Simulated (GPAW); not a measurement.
# YN (F-43m) in GPAW: convergence with convergence criteria

Aim: find how far convergence criteria must go before the results for YN settle, at PBE. This setting moves, with any that are tied to it; all else stays.

All numbers are computed with GPAW 26.7.0; they aren't measurements. Logs are shortened: lines on timing, memory, paths and dates and some standing lists are left out, and cuts for length are marked. The log counts tension as positive stress, the text compression.

## Step 1: The structure

It takes space group F-43m (No. 216, cubic). The conventional cell has a = 5.296 Å, b = 5.296 Å, c = 5.296 Å, α = 90.00°, β = 90.00°, γ = 90.00°. Around Y (site symmetry -43m) lie 4 N at 2.29 Å. N (site symmetry -43m) has 4 Y at 2.29 Å as nearest neighbours.

The cell comes from a database or a generator and needn't be the stable form of this composition.

## Step 2: With convergence criteria density=0.001 energy=0.01 eigenstates=0.0001

The input, run.py:

```python
from ase import Atoms
from ase.dft.bandgap import bandgap
from ase.io import write
from ase.units import GPa
from gpaw import GPAW, PW

atoms = Atoms(['Y', 'N'],
              cell=[[0.0, 2.647993, 2.647993],
                    [2.647993, 0.0, 2.647993],
                    [2.647993, 2.647993, 0.0]],
              scaled_positions=[[0.0, 0.0, 0.0],
                                [0.25, 0.25, 0.25]],
              pbc=True)

calc = GPAW(mode=PW(800),
            xc='PBE',
            kpts={'size': (9, 9, 9), 'gamma': True},
            occupations={'name': 'fermi-dirac', 'width': 0.05},
            nbands=18,
            convergence={'density': 0.001, 'energy': 0.01, 'eigenstates': 0.0001},
            maxiter=100,
            txt='gpaw.txt')
atoms.calc = calc
energy = atoms.get_potential_energy()
forces = atoms.get_forces()
stress = atoms.get_stress()
calc.write('gs.gpw')
write('result.traj', atoms)
print(f'Energy: {energy:.6f} eV')
print('Forces (eV/A):')
print(forces.round(4))
print('Stress (GPa):', (stress / GPa).round(3))
print('Fermi level:', round(calc.get_fermi_level(), 4), 'eV')
print(f'Gap: {bandgap(calc)[0]:.4f} eV, direct: {bandgap(calc, direct=True)[0]:.4f} eV')
```

Potentials or basis: GPAW PAW data sets (gpaw-data 1.2.1), pw.

Command:

```sh
$ OMP_NUM_THREADS=1 python run.py
```

gpaw.txt:

```text
__  _  _
 | _ |_)|_||  |
 |__||  | ||/\| - 26.7.0

Input parameters:
  mode=PW(ecut=800.0),
  convergence={'density': 0.001, 'energy': 0.01, 'eigenstates': 0.0001},
  kpts=MonkhorstPack(size=(9, 9, 9), gamma=True),
  maxiter=100,
  nbands=18,
  occupations=Occupations(name='fermi-dirac', width=0.05),
  xc=XC(name='PBE')

Diagonalizing LCAO Hamiltonian
Converting LCAO to pw mode

           N

       Y

Atoms  # Å, Bohr magnetons
|   | symbol |        x |        y |        z |    initial magnetic moments |
|---|--------|----------|----------|----------|-----------------------------|
| 0 |      Y | 0.000000 | 0.000000 | 0.000000 | ( 0.0000,  0.0000,  0.0000) |
| 1 |      N | 1.323997 | 1.323997 | 1.323997 | ( 0.0000,  0.0000,  0.0000) |

Unit cell  # Å
| periodic |        x |        y |        z |  lengths |    angles |
|----------|----------|----------|----------|----------|-----------|
|      yes | 0.000000 | 2.647993 | 2.647993 | 3.744828 | 60.000000 |
|      yes | 2.647993 | 0.000000 | 2.647993 | 3.744828 | 60.000000 |
|      yes | 2.647993 | 2.647993 | 0.000000 | 3.744828 | 60.000000 |

Number of symmetries: 24
Symmetry operations  # r_c * U_cc + t_c -> r_c
|    | kind |            matrix            |
|----|------|------------------------------|
|  0 |  E   |  1, 0, 0,  0, 1, 0,  0, 0, 1 |
|  1 |  σ   |  1, 0, 0,  0, 0, 1,  0, 1, 0 |
|  2 |  σ   |  1, 0,-1,  0, 1,-1,  0, 0,-1 |
|  3 |  C3  |  1, 0,-1,  0, 0,-1,  0, 1,-1 |
|  4 |  C3  |  1,-1, 0,  0,-1, 1,  0,-1, 0 |
|  5 |  σ   |  1,-1, 0,  0,-1, 0,  0,-1, 1 |
|  6 |  σ   |  0, 1, 0,  1, 0, 0,  0, 0, 1 |
|  7 |  C3  |  0, 1, 0,  0, 0, 1,  1, 0, 0 |
|  8 |  C2  |  0, 1,-1,  1, 0,-1,  0, 0,-1 |
|  9 |  S4  |  0, 1,-1,  0, 0,-1,  1, 0,-1 |
| 10 |  C3  |  0, 0, 1,  1, 0, 0,  0, 1, 0 |
| 11 |  σ   |  0, 0, 1,  0, 1, 0,  1, 0, 0 |
| 12 |  S4  |  0, 0,-1,  1, 0,-1,  0, 1,-1 |
| 13 |  C3  |  0, 0,-1,  0, 1,-1,  1, 0,-1 |
| 14 |  S4  |  0,-1, 1,  1,-1, 0,  0,-1, 0 |
| 15 |  C2  |  0,-1, 1,  0,-1, 0,  1,-1, 0 |
| 16 |  C3  |  0,-1, 0,  1,-1, 0,  0,-1, 1 |
| 17 |  S4  |  0,-1, 0,  0,-1, 1,  1,-1, 0 |
| 18 |  S4  | -1, 1, 0, -1, 0, 1, -1, 0, 0 |
| 19 |  C3  | -1, 1, 0, -1, 0, 0, -1, 0, 1 |
| 20 |  C3  | -1, 0, 1, -1, 1, 0, -1, 0, 0 |
| 21 |  S4  | -1, 0, 1, -1, 0, 0, -1, 1, 0 |
| 22 |  σ   | -1, 0, 0, -1, 1, 0, -1, 0, 1 |
| 23 |  C2  | -1, 0, 0, -1, 0, 1, -1, 1, 0 |

BZ-sampling:
  Number of BZ points: 729
  Number of IBZ points: 35

  Monkhorst-Pack size: [9, 9, 9]
  Monkhorst-Pack shift: [0, 0, 0]

K-points  # in reciprocal-cell coordinates
|     |                                coordinates |     weight |
|-----|--------------------------------------------|------------|
|   0 | (  0.00000000,   0.00000000,   0.00000000) | 0.00137174 |
|   1 | (  0.11111111,   0.11111111,   0.00000000) | 0.00823045 |
|   2 | (  0.11111111,   0.11111111,   0.11111111) | 0.01097394 |
|   3 | (  0.22222222,   0.11111111,   0.11111111) | 0.01646091 |
|   4 | (  0.22222222,   0.22222222,   0.00000000) | 0.00823045 |
|   5 | (  0.22222222,   0.22222222,   0.11111111) | 0.03292181 |
|   6 | (  0.22222222,   0.22222222,   0.22222222) | 0.01097394 |
|   7 | (  0.33333333,   0.22222222,   0.11111111) | 0.03292181 |
|   8 | (  0.33333333,   0.22222222,   0.22222222) | 0.03292181 |
|   9 | (  0.33333333,   0.33333333,  -0.33333333) | 0.01646091 |
| ... |                                            |            |
|  34 | (  0.44444444,   0.44444444,   0.44444444) | 0.01097394 |

Plane wave coefficients: 1932
Cutoff: 800.0 eV

Spin-components: 1 (collinear spins)
Bands:           18
Projectors:      11
Spin-degeneracy: 2
Datatype:        complex128

Parallelization:
  kpt:    1
  domain: 1
  band:   1

Density:
  Valence electrons: 16.0
  Components: 1
  Grid points: [25 25 25]
  Charge: 0.0  # |e|

Potential:
  Grid points: [25 25 25]

species:
  Y:
    name:    Yttrium
    Z:       39.0
    valence: 11
    core:    28
    charge:  0.0  # [|e|]
    compensation charges:
      type: gauss
      rc: 0.40  # [Å]
      lmax: 2
    cutoffs:
      filter: 2.39  # [Å]
      core: 1.70  # [Å]
    projectors
    | kind |    occ | energy [eV] | rcut [Å] |
    |------|--------|-------------|----------|
    |   4s |  2.000 |     -47.973 |    1.328 |
    |   5s |  2.000 |      -4.101 |    1.328 |
    |   4p |  6.000 |     -27.921 |    1.318 |
    |   5p |  0.000 |      -1.441 |    1.318 |
    |   4d |  1.000 |      -2.517 |    1.286 |
    |    d |        |      24.695 |    1.286 |

    Using partial waves for Y as LCAO basis

  N:
    name:    Nitrogen
    Z:       7.0
    valence: 5
    core:    2
    charge:  0.0  # [|e|]
    compensation charges:
      type: gauss
      rc: 0.18  # [Å]
      lmax: 2
    cutoffs:
      filter: 1.11  # [Å]
      core: 0.96  # [Å]
    projectors
    | kind |    occ | energy [eV] | rcut [Å] |
    |------|--------|-------------|----------|
    |   2s |  2.000 |     -18.583 |    0.603 |
    |   2p |  3.000 |      -7.089 |    0.529 |
    |    s |        |       8.629 |    0.603 |
    |    p |        |      20.123 |    0.529 |
    |    d |        |       0.000 |    0.577 |

    Using partial waves for N as LCAO basis

Reference energy: -93573.105437  # eV

eigensolver:
  PPCG
  Converge bands: occupied
  niter=2

density mixing:
  MSR1-Mixer
  Pratt-step length: 0.05
  Maximum mixing coefficient: 0.75
  Old densities: 10
  SVD Regularization: 0.005
  Good broyden scale: 1.0
  Trust region scale: 1.0
  Backstep threshold: 4.0
  History deletion threshold: 6.0
  Fourier metric: weight=20.0, sigma=0.015

occupation numbers:
  Fermi-Dirac:
    width: 0.0500  # eV

poisson solver:
  ecut: 6400.0  # eV

xc functional:
  name: PBE with 2 nearest neighbor stencil

convergence criteria:
- Maximum integral of absolute [dens]ity change: 0.001 electrons / valence electron
- Maximum [total energy] change in last 3 cyles: 0.01 eV / valence electron
- Maximum integral of absolute [eigenst]ate change: 0.0001 eV^2 / valence electron
maximum number of iterations: 100

SCF iterations
|iter     | |      energy | eigst |  dens |
|---------|-|-------------|-------|-------|
|iter:   1| |  -19.211393 | -0.15 |       |
|iter:   2| |  -18.180788 | -1.92 | -0.73 |
|iter:   3| |  -16.102593 | -0.99 | -0.80 |
|iter:   4| |  -16.078099 | -2.63 | -1.38 |
|iter:   5| |  -16.078587c| -3.09 | -1.58 |
|iter:   6| |  -16.078180c| -4.78c| -2.58 |
|iter:   7| |  -16.078234c| -4.54c| -3.02c|

Converged in 7 steps
Energy contributions relative to reference atoms: (reference = -93573.105437)

Energy contributions:
  Kinetic:          11.990732
  Coulomb:         -12.596949
  Zero:             -0.163348
  External:          0.000000
  Xc:              -15.308668
  Entropy:          -0.000000
  Spinorbit:         0.000000
  ----------------------------
  Free energy:     -16.078234
  Extrapolated:    -16.078234

dipole moment: (-20.297285, -20.297285, -20.297285)  # |e|*Ang

Fermi level: 6.499
Eigenvalues  # (at kpt = [0.000, 0.000, 0.000])
| band index |      eig [eV] | occ [0-2] |
|------------|---------------|-----------|
|          0 |       -34.903 |     2.000 |
|          1 |       -14.800 |     2.000 |
|          2 |       -14.800 |     2.000 |
|          3 |       -14.800 |     2.000 |
|          4 |        -6.345 |     2.000 |
|          5 |         3.960 |     2.000 |
|          6 |         3.960 |     2.000 |
|          7 |         3.960 |     2.000 |
|          8 |         7.475 |     0.000 |
|          9 |        10.862 |     0.000 |
|         10 |        10.862 |     0.000 |
|         11 |        13.929 |     0.000 |
|         12 |        13.929 |     0.000 |
|         13 |        13.929 |     0.000 |
|         14 |        19.973 |     0.000 |
|         15 |        19.973 |     0.000 |
|        ... |               |           |
|         17 |        20.367 |     0.000 |

Gap: 2.087 eV
Transition (v -> c):
  (s=0, k=16, n=7, [0.44, 0.22, -0.22]) -> (s=0, k=0, n=8, [0.00, 0.00, 0.00])
Direct/indirect transitions are different
Direct gap: 2.312 eV
Transition at: (s=0, k=21, n=7, [0.44, 0.33, -0.22])

Forces  # eV/Ang
|       x |        y |       z |
|---------|----------|---------|
| 0.00000 |  0.00000 | 0.00000 |  # Y    0
| 0.00000 | -0.00000 | 0.00000 |  # N    1

Stress tensor  # eV/Ang^3
|         x |         y |         z |
|-----------|-----------|-----------|
|  0.012316 |  0.000000 | -0.000000 |
|  0.000000 |  0.012316 | -0.000000 |
| -0.000000 | -0.000000 |  0.012316 |

# Writing to gs.gpw (mode='')
```

It took 14 s on 1 thread of Arm Neoverse V2, shared host; peak memory 0.17 GiB.

What came out:

```yaml
Free_energy: -16.0782 eV
Pressure: -2.0 GPa
Band_gap_on_the_k_mesh: 2.09 eV, indirect (least direct gap 2.31 eV)
```

## Step 3: With convergence criteria default

Changes to run.py since step 2:

```diff
@@ -19,3 +19,2 @@
             nbands=18,
-            convergence={'density': 0.001, 'energy': 0.01, 'eigenstates': 0.0001},
             maxiter=100,
```

Potentials or basis: GPAW PAW data sets (gpaw-data 1.2.1), pw.

Command:

```sh
$ OMP_NUM_THREADS=1 python run.py
```

It took 17 s on 1 thread of Arm Neoverse V2, shared host; peak memory 0.17 GiB.

It converged, with:

- Free energy: -16.0782 eV
- Pressure: -1.9 GPa
- Band gap on the k mesh: 2.09 eV, indirect (least direct gap 2.31 eV)

## Step 4: With convergence criteria density=1e-05 energy=1e-05

Changes to run.py since step 3:

```diff
@@ -19,2 +19,3 @@
             nbands=18,
+            convergence={'density': 1e-05, 'energy': 1e-05},
             maxiter=100,
```

Command:

```sh
$ OMP_NUM_THREADS=1 python run.py
```

Run time: 18 s. Hardware: 1 thread of Arm Neoverse V2, shared host; peak memory 0.17 GiB.

Results (log left out):

- Free energy: -16.0782 eV
- Pressure: -1.9 GPa
- Band gap on the k mesh: 2.09 eV, indirect (least direct gap 2.31 eV)

## Step 5: With convergence criteria density=1e-05 forces=0.0001

Changes to run.py since step 4:

```diff
@@ -19,3 +19,3 @@
             nbands=18,
-            convergence={'density': 1e-05, 'energy': 1e-05},
+            convergence={'density': 1e-05, 'forces': 0.0001},
             maxiter=100,
```

Command:

```sh
$ OMP_NUM_THREADS=1 python run.py
```

It took 19 s on 1 thread of Arm Neoverse V2, shared host; peak memory 0.17 GiB.

Results (log left out):

```
Free energy            : -16.0782 eV
Pressure               : -1.9 GPa
Band gap on the k mesh : 2.09 eV, indirect (least direct gap 2.31 eV)
```

## Step 6: With convergence criteria density=1e-06 energy=1e-06 eigenstates=1e-10

Changes to run.py since step 5:

```diff
@@ -19,3 +19,3 @@
             nbands=18,
-            convergence={'density': 1e-05, 'forces': 0.0001},
+            convergence={'density': 1e-06, 'energy': 1e-06, 'eigenstates': 1e-10},
             maxiter=100,
```

Potentials or basis: GPAW PAW data sets (gpaw-data 1.2.1), pw.

Command:

```sh
$ OMP_NUM_THREADS=1 python run.py
```

Wall time 22 s (1 thread of Arm Neoverse V2, shared host); peak memory 0.17 GiB.

The run converged. Its results:

```
Free energy            : -16.0782 eV
Pressure               : -1.9 GPa
Band gap on the k mesh : 2.09 eV, indirect (least direct gap 2.31 eV)
```

## Step 7: Summary

```
                        convergence criteria  energy less the tightest run, at zero smearing (meV/atom)  pressure (GPa)  SCF cycles  CPU time (s)  peak memory (GiB)
density=0.001 energy=0.01 eigenstates=0.0001                                                       0.00           -1.97           7            14               0.17
                                     default                                                       0.00           -1.92           9            17               0.17
                  density=1e-05 energy=1e-05                                                       0.00           -1.92          10            18               0.17
                 density=1e-05 forces=0.0001                                                       0.00           -1.92          11            19               0.17
density=1e-06 energy=1e-06 eigenstates=1e-10                                                       0.00           -1.92          12            22               0.17
```

Against the tightest run, the energy stays within 1 meV/atom from density=0.001 energy=0.01 eigenstates=0.0001 on; the pressure stays within 0.1 GPa from density=0.001 energy=0.01 eigenstates=0.0001 on. The tightest run that finished is the yardstick and may itself not be fully converged.

Caveats: an odd mesh through Γ misses points on the zone boundary, where band edges often lie.
